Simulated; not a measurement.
The system is LuH2.

```
Lu H
1.0
     0.00000    2.51650    2.51650
     2.51650    0.00000    2.51650
     2.51650    2.51650    0.00000
Lu H
1 2
Direct
  0.00000 0.00000 0.00000
  0.75000 0.75000 0.75000
  0.25000 0.25000 0.25000
```

| Item | Value |
| --- | --- |
| Program | unnamed code |
| Task | relaxation of cell and atoms |
| Functional | PBEsol |
| Potentials or basis | built-in PAW |
| Cutoff | 420 eV (not typed: the program's choice for these potentials) |
| k mesh | 9 × 9 × 9 |
| Occupations | fermi-dirac, width 0.05 eV |
| Spin | no spin polarisation |

At the start: volume 10.62 Å³/atom.

Task: Where does the relaxation end?

Result: It ends after 4 steps and the volume is 10.16 Å³/atom (-4.3 %); space group Fm-3m (No. 225, to 0.05 Å).

The path:
```
step  energy change (eV)  largest force (eV/Å)  volume (Å³)
   1              0.0000                0.0000        31.87
   2             -0.0190                0.0000        30.64
   3             -0.0195                0.0000        30.49
   4             -0.0182                0.0000        30.49
```

Final structure:
```cif
data_structure
_symmetry_space_group_name_H-M 'P 1'
_symmetry_Int_Tables_number 1
_cell_length_a 3.5066
_cell_length_b 3.5066
_cell_length_c 3.5066
_cell_angle_alpha 60.000
_cell_angle_beta 60.000
_cell_angle_gamma 60.000
_cell_volume 30.49
loop_
_atom_site_label
_atom_site_type_symbol
_atom_site_fract_x
_atom_site_fract_y
_atom_site_fract_z
_atom_site_occupancy
Lu1 Lu 0.00000 0.00000 0.00000 1
H1 H 0.75000 0.75000 0.75000 1
H2 H 0.25000 0.25000 0.25000 1
```

Caveat: the plane-wave basis is chosen anew once the cell has moved, so the energies of steps on either side of that aren't comparable; the PAW data sets come from PBE, with cores solved anew for the run's functional, which leaves a small shift of forces and pressure.

Time and hardware: the PBEsol cell relaxation behind this (3 atoms in its input) took 5.2 s of wall time on 2 threads of Arm Neoverse V1, with a peak memory of 0.28 GiB. Command: `dft run input.yaml --threads 2 --pin off --max-ram 5632MiB --backend cpu --events-out ev --progress --plain --runs-dir out`. The host was shared, and the program was a development build.
